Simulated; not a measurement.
Set up this calculation, as the native input.

```yaml
Task: relaxation of cell and atoms
Functional: r2SCAN
Potentials_or_basis: built-in PAW
Cutoff: "500 eV (not typed: the program's choice for these potentials)"
k_mesh: 10 × 10 × 5
Occupations: fermi-dirac, width 0.05 eV
Spin: no spin polarisation
Hubbard_terms: Cu d U = 3 eV
Hubbard_projectors: ortho-atomic (the default)
Double_counting: fll (the default)
```

CuO (Tenorite):

```
Cu O
1.0
     2.34185   -1.71130    0.00000
     2.34185    1.71130    0.00000
    -0.85003    0.00000    5.05787
Cu O
2 2
Direct
  0.50000 0.00000 0.50000
  0.00000 0.50000 0.00000
  0.41840 0.58160 0.75000
  0.58160 0.41840 0.25000
```

One way to write it, as run:

input.yaml

```yaml
crystal:
  lattice:
    - [2.34185, -1.7113, 0.0]
    - [2.34185, 1.7113, 0.0]
    - [-0.8500274268, 0.0, 5.0578693947]
  atoms:
    - { symbol: Cu, position: [0.5, 0.0, 0.5] }
    - { symbol: Cu, position: [0.0, 0.5, 0.0] }
    - { symbol: O, position: [0.4184, 0.5816, 0.75] }
    - { symbol: O, position: [0.5816, 0.4184, 0.25] }
hamiltonian:
  xc: r2scan
  pseudopotentials: { kind: paw }
  hubbard: { sites: [{ species: Cu, l: d, u_eff: 3.0 }] }
kpoints:
  mp_grid: { grid: [10, 10, 5] }
scf:
  occupations: { method: fermi_dirac, width: 0.05 }
output:
  forces: true
  stress: true
  eigenvalues: true
relax:
  f_tol: 0.01
  max_steps: 40
  cell: { stress_tol: 0.05 }
```

Potentials or basis: built-in PAW.

The run is started by

```bash
$ dft run input.yaml --threads 2 --pin off --max-ram 5632MiB --backend cpu --events-out ev --progress --plain --runs-dir out
```

Results of the run:

* Relaxed volume: 10.82 Å³/atom
* Relaxed cell: a = 2.902 Å, b = 2.902 Å, c = 5.139 Å, α = 90.06°, β = 90.06°, γ = 89.52°
* Space group after relaxing (to 0.05 Å): P4_2/mmc (No. 131)
* Energy gained by relaxing: 16.6 meV/atom
* Ionic steps: 16
* Pressure after relaxing: 0.0 GPa
* Band gap on the k mesh: none (metal or under the smearing width)

Caveat: the plane-wave basis is chosen anew once the cell has moved, so the energies of steps on either side of that aren't comparable; the run has no spin polarisation; U without spin polarisation on a metal has little footing; the PAW data sets come from PBE, with cores solved anew for the run's functional, which leaves a small shift of forces and pressure.

Wall time 3.4 min on 2 threads of Arm Neoverse V2, on a shared host, peak memory 0.7 GiB.
